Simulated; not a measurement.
Trial inputs on YSb

All trials start from this input:

```yaml
crystal:
  lattice:
    - [0.0, 3.095, 3.095]
    - [3.095, 0.0, 3.095]
    - [3.095, 3.095, 0.0]
  atoms:
    - { symbol: "Y", position: [0.5, 0.5, 0.5] }
    - { symbol: Sb, position: [0.0, 0.0, 0.0] }
basis:
  ecutwfc: 420
kpoints:
  mp_grid: { grid: [4, 4, 4] }
hamiltonian:
  xc: pbe
scf:
  occupations: { method: gaussian, width: 0.1 }
output:
  forces: true
  stress: true
  eigenvalues: true
```

Command:

```bash
dft run input.yaml --threads 1 --pin off --max-ram 1331MiB --backend cpu --events-out ev --progress --plain --runs-dir out
```

The run converges in 6 SCF iterations on 8 irreducible k-points: pressure 0.57 GPa, no gap.

The inputs are trials, many of them unsound on purpose. Their numbers show the effect of the settings and aren't properties of the material. Each trial's input is given as a difference from the reference's; energies are extrapolated to zero smearing where there is one, and pressure is positive in compression. Charged cells sit in a uniform background, and their pressures hang on that convention.

Trial 1 (volume scaled):

```diff
 crystal:
   lattice:
-    - [0.0, 3.095, 3.095]
-    - [3.095, 0.0, 3.095]
-    - [3.095, 3.095, 0.0]
+    - [0.0, 3.0467964782, 3.0467964782]
+    - [3.0467964782, 0.0, 3.0467964782]
+    - [3.0467964782, 3.0467964782, 0.0]
+total_charge: 0.1
 basis:
-  ecutwfc: 420
+  xc_grid: 4
 scf:
+  max_iter: 30
+  convergence: { dr2_threshold: "1e-8 eV" }
 output:
-  forces: true
-  stress: true
+  forces: false
+  stress: false
```

The run converges in 7 SCF iterations on 8 irreducible k-points: no gap.

Trial 2:

```diff
 basis:
+  ecutrho_ratio: 12
+  xc_grid: 2
 hamiltonian:
-  xc: pbe
+  xc: rpbe
+  dispersion: d3bj
 scf:
-  occupations: { method: gaussian, width: 0.1 }
+  occupations: { method: fermi_dirac, width: 0.1 }
+  max_iter: 3
 output:
-  forces: true
-  stress: true
+  forces: false
+  stress: false
```

The run stops unconverged after 3 SCF iterations:

```text
Error: did not converge after 3 iterations: dr2 = 7.43e-5 (threshold 1.00e-7), under the density mixer `msr1`, which `scf.mixing.algorithm: auto` chose by the deck's other keys (type `scf.mixing.algorithm: msr1` to keep it); raise `scf.max_iter`, which need not help a stalled SCF …
```

Next try, with these keys changed back:

```diff
 scf:
-  max_iter: 3
+  max_iter: 80
```

The run converges in 6 SCF iterations on 8 irreducible k-points: no gap.

Trial 3:

```diff
 kpoints:
-  mp_grid: { grid: [4, 4, 4] }
+  mp_grid: { grid: [2, 2, 2] }
 hamiltonian:
-  xc: pbe
+  xc: lda
 scf:
-  occupations: { method: gaussian, width: 0.1 }
+  occupations: { method: tetrahedron_uncorrected }
```

The run converges in 7 SCF iterations on 3 irreducible k-points: pressure 0.20 GPa, no gap. It warns that the printed bands weren't solved further after the SCF.

Trial 4:

```diff
 basis:
-  ecutwfc: 420
+  ecutwfc: "12 Ha"
+  precision: f64
 scf:
+  convergence: { dr2_threshold: "1e-5 eV" }
```

The run converges in 6 SCF iterations on 8 irreducible k-points: energy 11.7 meV per atom above the reference, pressure 0.57 GPa, no gap. It warns that the cutoff lies under the recommended one, 420 eV for these potentials; that the SCF threshold is loose for the forces; that the SCF threshold is loose for the stress.

Trial 5:

```diff
 kpoints:
-  mp_grid: { grid: [4, 4, 4] }
+  mp_grid: { grid: [4, 4, 3] }
```

The run converges in 6 SCF iterations on 17 irreducible k-points: energy 7.40 meV per atom above the reference, pressure 0.28 GPa, no gap. It warns that the mesh lowers the symmetry.

Trial 6:

```diff
 basis:
-  ecutwfc: 420
+  ecutwfc: "9 Ha"
 hamiltonian:
-  xc: pbe
+  xc: revpbe
 scf:
-  occupations: { method: gaussian, width: 0.1 }
+  occupations: { method: tetrahedron }
+  max_iter: 20
 output:
-  forces: true
+  forces: false
```

The run converges in 6 SCF iterations on 8 irreducible k-points: pressure 2.61 GPa (unreliable at so low a cutoff), no gap. It warns that the printed bands weren't solved further after the SCF; that the cutoff lies under the recommended one, 420 eV for these potentials; that forces and stress under tetrahedra may miss the energy's slope.

Trial 7 (volume scaled):

```diff
 crystal:
   lattice:
-    - [0.0, 3.095, 3.095]
-    - [3.095, 0.0, 3.095]
-    - [3.095, 3.095, 0.0]
+    - [0.0, 3.052110051, 3.052110051]
+    - [3.052110051, 0.0, 3.052110051]
+    - [3.052110051, 3.052110051, 0.0]
 kpoints:
-  mp_grid: { grid: [4, 4, 4] }
+  mp_grid: { kspacing: 1.1 }
 scf:
+  max_iter: 20
```

The run converges in 6 SCF iterations on 3 irreducible k-points: energy 456 meV per atom above the reference, pressure 3.12 GPa, no gap.

Trial 8:

```diff
 crystal:
+  symmetry: { detect: false }
 basis:
-  ecutwfc: 420
+  ecutwfc: 310
 kpoints:
-  mp_grid: { grid: [4, 4, 4] }
+  mp_grid: { grid: [1, 1, 1], shift: [0, 0, 0.5] }
 hamiltonian:
-  xc: pbe
+  xc: lda
 scf:
+  mixing: { ndim: 20 }
+  initial_density: { chi_scale: 0, normalization: atom }
+  max_iter: 77
+accuracy: low
```

The run converges in 7 SCF iterations on 1 irreducible k-point: pressure -10.47 GPa, gap on the sampled k-points 4.53 eV (the reference is a metal, so it comes from the sampling or the changed settings). It warns that the cutoff lies under the recommended one, 420 eV for these potentials.

Timing: 10 timed runs behind this (inputs of 2 atoms; 1 unconverged or failed) lasted 1.7 to 3.5 s of wall time each (median 2.3 s), on one thread (processor not recorded). For example: revPBE single point, 1.7 s; LDA single point (2 runs), 1.7 to 1.8 s each; PBE single point (5 runs), 1.9 to 3.4 s each; RPBE+D3(BJ) single point, 3.5 s. The times give a sense of scale, and aren't a controlled comparison. The program was a development build.
